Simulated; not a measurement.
## Strain response of Te$_{2}$Rh

All numbers below come from DFT PBEsol, scalar-relativistic, plane waves, PAW. (420 eV cutoff, 12×12×8 k-mesh, Gaussian smearing of 0.10 eV, no spin polarisation)

Starting point, cell and atoms relaxed:

```yaml
crystal:
  lattice:
    - [3.91306, 0.00000, 0.00000]
    - [-1.95653, 3.38881, 0.00000]
    - [0.00000, 0.00000, 5.29240]
  atoms:
    - { symbol: Te, position: [0.33333, 0.66667, 0.25621] }
    - { symbol: Te, position: [0.66667, 0.33333, 0.74379] }
    - { symbol: Rh, position: [0.00000, 0.00000, 0.00000] }
```

Deformation: biaxial strain in the a-b plane, with the length and tilt of c and the atoms relaxed, all within the symmetry that the strain leaves. Energies are extrapolated to zero smearing.

A cell with an odd number of electrons and no spin polarisation is a metal by construction and may be lower with spin.

| strain (%) | ΔE (meV/atom) | a (Å) | b (Å) | c (Å) |
| --- | --- | --- | --- | --- |
| -6.0 | 72.5 | 3.678 | 3.678 | 5.754 |
| -4.0 | 31.2 | 3.757 | 3.757 | 5.577 |
| -2.0 | 7.5 | 3.835 | 3.835 | 5.426 |
| +0.0 | 0.0 | 3.913 | 3.913 | 5.292 |
| +2.0 | 6.9 | 3.991 | 3.991 | 5.174 |
| +4.0 | 26.6 | 4.070 | 4.070 | 5.059 |
| +6.0 | 57.9 | 4.148 | 4.148 | 4.956 |

Question: What stiffness (1/V) d²E/dε² at zero strain does a cubic fit over all points give?

Answer: A cubic fit gives (1/V) d²E/dε² = 248 GPa at zero strain (twice the biaxial modulus).

Question: How does the free axis c answer a small strain?

Answer: Between the innermost points its strain is -1.19 times the applied one.

Wall time of the runs with 3 atoms in the input, where recorded: PBEsol single point, 14 s; PBEsol cell relaxation (6 runs), 1.7 to 2 min each. They ran on one thread (processor not recorded). Launch command: `dft run input.yaml --threads 1 --pin off --max-ram 1331MiB --backend cpu --events-out ev --progress --plain --runs-dir out`. This isn't a like-for-like benchmark. The program was a development build.
